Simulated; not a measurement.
## Calculated quadrupolar parameters for LiNbO3

The cell is a structure deposited in the COD whose atoms were relaxed with PBE, the cell held.

```yaml
crystal:
  lattice:
    - [2.57510, 1.48673, 4.62177]
    - [-2.57510, 1.48673, 4.62177]
    - [0.00000, -2.97347, 4.62177]
  atoms:
    - { symbol: Li, position: [0.27766, 0.27766, 0.27766] }
    - { symbol: Li, position: [0.77766, 0.77766, 0.77766] }
    - { symbol: Nb, position: [0.99563, 0.99563, 0.99563] }
    - { symbol: Nb, position: [0.49563, 0.49563, 0.49563] }
    - { symbol: O, position: [0.10257, 0.35854, 0.71489] }
    - { symbol: O, position: [0.71489, 0.10257, 0.35854] }
    - { symbol: O, position: [0.35854, 0.71489, 0.10257] }
    - { symbol: O, position: [0.21489, 0.85854, 0.60257] }
    - { symbol: O, position: [0.85854, 0.60257, 0.21489] }
    - { symbol: O, position: [0.60257, 0.21489, 0.85854] }
```

Atom numbers follow the list; atoms alike are taken as one site, whose name carries the number of the first.

The numbers come from a DFT calculation (PBE, plane waves and PAW, scalar-relativistic, 420 eV cutoff, Γ-centred 7×7×7 k-points, Fermi–Dirac smearing 0.02 eV).

V_zz is the principal component of the electric field gradient with the largest magnitude, η = (V_xx − V_yy)/V_zz and C_Q = eQV_zz/h. Directions are in the Cartesian axes of the cell vectors above, for the atom listed; none is given where the gradient is under 0.02 or η is above 0.95.

**Question.** Which values are expected at the nuclei?

**Answer.** 

```json
{"site": "Li", "first atom": "1", "first shell": "6 O at 2.05–2.24 Å", "V_zz (10²¹ V/m²)": "0.059", "η": "0.00", "direction of V_zz (x, y, z)": "0.00 0.00 1.00"}
{"site": "Nb", "first atom": "3", "first shell": "6 O at 1.88–2.14 Å", "V_zz (10²¹ V/m²)": "3.49", "η": "0.00", "direction of V_zz (x, y, z)": "0.00 0.00 1.00"}
{"site": "O", "first atom": "5", "first shell": "2 Nb at 1.88–2.14 Å, 2 Li at 2.05–2.24 Å; also 1 Li at 3.31 Å", "V_zz (10²¹ V/m²)": "1.99", "η": "0.99", "direction of V_zz (x, y, z)": "–"}
```

An axis of threefold or higher order runs through Li and Nb, so V_zz lies along it and η is zero.

Without spin–orbit coupling (the program notes it for Nb) the gradients can shift by some per cent, and by up to a factor of two, as the program warns. With these PAW files V_zz is typically within 2 to 3 % of all-electron values, but misses above 10 % occur on Li. Where η is near 1 the sign of V_zz means little.

The relaxation (5 steps) took 23 s of wall time (82 s of CPU time) and 0.63 GiB at its peak, on 4 threads of Intel Xeon Platinum 8259CL CPU @ 2.50GHz (Skylake/Cascade Lake) (x86_64; 16 cores open to the job, memory cap 8.0 GiB, no GPU), a shared host with a load of 0.6 a core.
